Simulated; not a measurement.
A calculation with the program of MgCd3 (native input, structure typed inline):

Contents of input.yaml:

```yaml
crystal:
  lattice:
    - [0.0, 3.540325, 3.540325]
    - [3.540325, 0.0, 3.540325]
    - [3.540325, 3.540325, 0.0]
  atoms:
    - { symbol: Cd, position: [0.75, 0.75, 0.75] }
    - { symbol: Cd, position: [0.25, 0.25, 0.25] }
    - { symbol: Cd, position: [0.0, 0.0, 0.0] }
    - { symbol: Mg, position: [0.5, 0.5, 0.5] }
hamiltonian:
  xc: lda
  pseudopotentials: { kind: paw_fr }
magnetization:
  noncollinear: true
  spin_orbit: true
kpoints:
  mp_grid: { grid: [7, 7, 7] }
scf:
  occupations: { method: fermi_dirac, width: 0.1 }
output:
  forces: true
  stress: true
  eigenvalues: true
  write_density: true
  write_potential: true
  elf: true
  volumetric_format: npy
```

Potentials or basis: built-in PAW.

Run with:

```sh
$ dft run input.yaml --threads 2 --pin off --max-ram 5120MiB --backend cpu --events-out ev --progress --plain --runs-dir out
```

The cell comes from a database or a generator and needn't be the stable form of this composition.

Task: Write the same calculation in another form: ASE script, structure from a CIF.

Result: As run:

Contents of run.py:

```python
import json

import ase.io
import numpy as np
import spglib
from ase.calculators.calculator import CalculationFailed, Calculator
from ase.stress import full_3x3_to_voigt_6_stress
from ase.units import GPa

import dft as az

class DftCalculator(Calculator):
    implemented_properties = ["energy", "free_energy", "forces", "stress", "magmom"]

    def calculate(self, atoms, properties, system_changes):
        super().calculate(atoms, properties, system_changes)
        structure = atoms.copy()
        structure.set_constraint()
        structure.set_momenta(None)
        structure.set_masses(None)
        outcome = (
            az.Crystal.from_ase(structure)
            .calculation()
            .basis(xc_grid=2)
            .kpoints(7, 7, 7)
            .functional("lda")
            .pseudopotentials(kind="paw_fr")
            .spin("noncollinear", soc=True)
            .scf(tolerance=2e-10)
            .occupations(method="fermi_dirac", width=0.1)
            .forces()
            .stress()
            .run(threads=2)
        )
        if not outcome.report["converged"]:
            raise CalculationFailed("SCF not converged")
        report = outcome.report
        self.results = {
            "free_energy": report["lagrangian_ev"],
            "energy": report["lagrangian_ev"],
            "forces": np.array(report["forces_ev_ang"]),
            "stress": -GPa * full_3x3_to_voigt_6_stress(report["stress_gpa"]),
            "magmom": report["magnetization_mub"],
        }

np.set_printoptions(precision=5, suppress=True, linewidth=110)
atoms = ase.io.read("MgCd3.cif")
cell, frac, numbers = spglib.find_primitive((atoms.cell[:], atoms.get_scaled_positions(), atoms.numbers), symprec=1e-5)
atoms = ase.Atoms(numbers, cell=cell, scaled_positions=frac, pbc=True)
atoms.calc = DftCalculator()
print(f"free energy {atoms.get_potential_energy():.6f} eV")
print("forces (eV/A)", atoms.get_forces(), sep="\n")
print("stress (GPa, Voigt, tension positive)", atoms.get_stress() / GPa, sep="\n")
print(f"moment {atoms.get_magnetic_moment():.4f} muB")
```

File MgCd3.cif:

```cif
data_MgCd3
_cell_length_a 7.08065000
_cell_length_b 7.08065000
_cell_length_c 7.08065000
_cell_angle_alpha 90.00000000
_cell_angle_beta 90.00000000
_cell_angle_gamma 90.00000000
_space_group_name_H-M_alt 'Fm-3m'
_space_group_name_Hall '-F 4 2 3'
_space_group_IT_number 225
loop_
_space_group_symop_operation_xyz
'x,y,z'
'-x,-y,-z'
'-y,x,z'
'y,-x,-z'
'-x,-y,z'
'x,y,-z'
'y,-x,z'
'-y,x,-z'
'x,-y,-z'
'-x,y,z'
'-y,-x,-z'
'y,x,z'
'-x,y,-z'
'x,-y,z'
'y,x,-z'
'-y,-x,z'
'z,x,y'
'-z,-x,-y'
'z,-y,x'
'-z,y,-x'
'z,-x,-y'
'-z,x,y'
'z,y,-x'
'-z,-y,x'
'-z,x,-y'
'z,-x,y'
'-z,-y,-x'
'z,y,x'
'-z,-x,y'
'z,x,-y'
'-z,y,x'
'z,-y,-x'
'y,z,x'
'-y,-z,-x'
'x,z,-y'
'-x,-z,y'
'-y,z,-x'
'y,-z,x'
'-x,z,y'
'x,-z,-y'
'-y,-z,x'
'y,z,-x'
'-x,-z,-y'
'x,z,y'
'y,-z,-x'
'-y,z,x'
'x,-z,y'
'-x,z,-y'
'x,y+1/2,z+1/2'
'-x,-y+1/2,-z+1/2'
'-y,x+1/2,z+1/2'
'y,-x+1/2,-z+1/2'
'-x,-y+1/2,z+1/2'
'x,y+1/2,-z+1/2'
'y,-x+1/2,z+1/2'
'-y,x+1/2,-z+1/2'
'x,-y+1/2,-z+1/2'
'-x,y+1/2,z+1/2'
'-y,-x+1/2,-z+1/2'
'y,x+1/2,z+1/2'
[... 43 lines left out ...]
'-y+1/2,x,-z+1/2'
'x+1/2,-y,-z+1/2'
'-x+1/2,y,z+1/2'
'-y+1/2,-x,-z+1/2'
'y+1/2,x,z+1/2'
'-x+1/2,y,-z+1/2'
'x+1/2,-y,z+1/2'
'y+1/2,x,-z+1/2'
'-y+1/2,-x,z+1/2'
'z+1/2,x,y+1/2'
'-z+1/2,-x,-y+1/2'
'z+1/2,-y,x+1/2'
'-z+1/2,y,-x+1/2'
'z+1/2,-x,-y+1/2'
'-z+1/2,x,y+1/2'
'z+1/2,y,-x+1/2'
'-z+1/2,-y,x+1/2'
'-z+1/2,x,-y+1/2'
'z+1/2,-x,y+1/2'
'-z+1/2,-y,-x+1/2'
'z+1/2,y,x+1/2'
'-z+1/2,-x,y+1/2'
'z+1/2,x,-y+1/2'
'-z+1/2,y,x+1/2'
'z+1/2,-y,-x+1/2'
'y+1/2,z,x+1/2'
'-y+1/2,-z,-x+1/2'
'x+1/2,z,-y+1/2'
'-x+1/2,-z,y+1/2'
'-y+1/2,z,-x+1/2'
'y+1/2,-z,x+1/2'
'-x+1/2,z,y+1/2'
'x+1/2,-z,-y+1/2'
'-y+1/2,-z,x+1/2'
'y+1/2,z,-x+1/2'
'-x+1/2,-z,-y+1/2'
'x+1/2,z,y+1/2'
'y+1/2,-z,-x+1/2'
'-y+1/2,z,x+1/2'
'x+1/2,-z,y+1/2'
'-x+1/2,z,-y+1/2'
'x+1/2,y+1/2,z'
'-x+1/2,-y+1/2,-z'
'-y+1/2,x+1/2,z'
'y+1/2,-x+1/2,-z'
'-x+1/2,-y+1/2,z'
'x+1/2,y+1/2,-z'
'y+1/2,-x+1/2,z'
'-y+1/2,x+1/2,-z'
'x+1/2,-y+1/2,-z'
'-x+1/2,y+1/2,z'
'-y+1/2,-x+1/2,-z'
'y+1/2,x+1/2,z'
'-x+1/2,y+1/2,-z'
'x+1/2,-y+1/2,z'
'y+1/2,x+1/2,-z'
'-y+1/2,-x+1/2,z'
'z+1/2,x+1/2,y'
'-z+1/2,-x+1/2,-y'
'z+1/2,-y+1/2,x'
'-z+1/2,y+1/2,-x'
'z+1/2,-x+1/2,-y'
'-z+1/2,x+1/2,y'
'z+1/2,y+1/2,-x'
'-z+1/2,-y+1/2,x'
'-z+1/2,x+1/2,-y'
'z+1/2,-x+1/2,y'
'-z+1/2,-y+1/2,-x'
'z+1/2,y+1/2,x'
'-z+1/2,-x+1/2,y'
'z+1/2,x+1/2,-y'
'-z+1/2,y+1/2,x'
'z+1/2,-y+1/2,-x'
'y+1/2,z+1/2,x'
'-y+1/2,-z+1/2,-x'
'x+1/2,z+1/2,-y'
'-x+1/2,-z+1/2,y'
'-y+1/2,z+1/2,-x'
'y+1/2,-z+1/2,x'
'-x+1/2,z+1/2,y'
'x+1/2,-z+1/2,-y'
'-y+1/2,-z+1/2,x'
'y+1/2,z+1/2,-x'
'-x+1/2,-z+1/2,-y'
'x+1/2,z+1/2,y'
'y+1/2,-z+1/2,-x'
'-y+1/2,z+1/2,x'
'x+1/2,-z+1/2,y'
'-x+1/2,z+1/2,-y'
loop_
_atom_site_label
_atom_site_type_symbol
_atom_site_symmetry_multiplicity
_atom_site_Wyckoff_symbol
_atom_site_fract_x
_atom_site_fract_y
_atom_site_fract_z
_atom_site_occupancy
Cd1 Cd 8 c 0.2500000000 0.2500000000 0.7500000000 1
Cd2 Cd 4 a 0.0000000000 0.0000000000 0.0000000000 1
Mg1 Mg 4 b 0.5000000000 0.0000000000 0.0000000000 1
```

Potentials or basis: built-in PAW.

Run with:

```console
$ python run.py
```

Both were run:

|  | native input, structure typed inline | ASE script, structure from a CIF |
| --- | --- | --- |
| Pressure | -5.2 GPa | -5.2 GPa |

Keys that steer only the numerical path or the files written may differ.

Run times: of two timed runs behind this (LDA single point with spin-orbit coupling; inputs of 4 atoms), the shorter needed 14 s of wall time and the longer 19 s, on 2 threads of Arm Neoverse V1. The hosts were shared, so the times are rough. The program was a development build.
